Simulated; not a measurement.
Density of states of Li₂PdO₂ (Immm, a = 2.991 Å, b = 3.743 Å, c = 9.203 Å, α = 90.00°, β = 90.00°, γ = 90.00°), in states per eV and primitive cell, averaged over bins of 0.4 eV. Method: DFT r2SCAN, scalar-relativistic, plane waves, PAW.

Cutoff 500 eV; k points 12×12×12 on the computed 5-atom cell (Γ-centred); Gaussian smearing, width 0.02 eV; no spin polarisation.

The cell is relaxed at this level. The states (both spins) are summed by tetrahedra on a 18×18×18 mesh at the self-consistent density. Energies are bin centres; the table starts no lower than −8 eV and ends at 6 eV, or lower where the solved bands end.

The gap is 1.61 eV at this level, with the zero inside it.

| E − E_F (eV) | total | O 2p | Pd 4d | Li 2s | O 2s |
| --- | --- | --- | --- | --- | --- |
| -6.95 | 1.40 | 0.89 | 0.44 | 0.03 | 0.01 |
| -6.55 | 3.45 | 2.09 | 1.17 | 0.10 | 0.02 |
| -6.15 | 3.74 | 2.24 | 1.33 | 0.07 | 0.04 |
| -5.75 | 2.05 | 1.35 | 0.58 | 0.04 | 0.03 |
| -5.35 | 4.23 | 2.65 | 1.41 | 0.07 | 0.03 |
| -4.95 | 4.11 | 2.79 | 1.08 | 0.12 | 0.03 |
| -4.55 | 3.18 | 2.24 | 0.77 | 0.07 | 0.02 |
| -4.15 | 2.47 | 1.86 | 0.51 | 0.03 | 0.02 |
| -3.75 | 2.53 | 2.07 | 0.37 | 0.03 | 0.01 |
| -3.35 | 2.65 | 2.20 | 0.35 | 0.05 | 0.01 |
| -2.95 | 1.46 | 0.54 | 0.80 | 0.08 | 0.01 |
| -2.55 | 2.70 | 0.41 | 2.14 | 0.10 | 0.01 |
| -2.15 | 4.11 | 0.70 | 3.26 | 0.09 | 0.01 |
| -1.75 | 4.39 | 1.31 | 2.88 | 0.09 | 0.01 |
| -1.35 | 5.34 | 1.89 | 3.22 | 0.07 | 0.01 |
| -0.95 | 2.20 | 0.93 | 1.20 | 0.02 | 0.00 |
| -0.55 | 0.00 | 0.00 | 0.00 | 0.00 | 0.00 |
| -0.15 | 0.00 | 0.00 | 0.00 | 0.00 | 0.00 |
| 0.25 | 0.00 | 0.00 | 0.00 | 0.00 | 0.00 |
| 0.65 | 0.01 | 0.00 | 0.01 | 0.00 | 0.00 |
| 1.05 | 0.94 | 0.32 | 0.51 | 0.02 | 0.07 |
| 1.45 | 3.53 | 1.43 | 1.80 | 0.03 | 0.15 |
| 1.85 | 0.52 | 0.25 | 0.25 | 0.00 | 0.01 |
| 2.25 | 0.00 | 0.00 | 0.00 | 0.00 | 0.00 |
| 2.65 | 0.00 | 0.00 | 0.00 | 0.00 | 0.00 |
| 3.05 | 0.59 | 0.08 | 0.02 | 0.24 | 0.04 |
| 3.45 | 1.28 | 0.15 | 0.07 | 0.54 | 0.10 |
| 3.85 | 1.00 | 0.11 | 0.06 | 0.38 | 0.06 |
| 4.25 | 0.73 | 0.09 | 0.05 | 0.31 | 0.04 |
| 4.65 | 0.51 | 0.05 | 0.03 | 0.23 | 0.02 |
| 5.05 | 0.38 | 0.03 | 0.02 | 0.17 | 0.01 |
| 5.45 | 0.27 | 0.02 | 0.01 | 0.12 | 0.01 |

The columns after the total are the Löwdin projections on the occupied valence shells of the potentials. The rest of the total lies in shells that are empty in the free atom, which aren't projected, and between the atoms.

Run times: 3 timed runs behind this took 5.8 s to 2.7 min of wall time each, on one thread (processor not recorded). For example: r2SCAN single point, 2.7 min. The program was a development build.
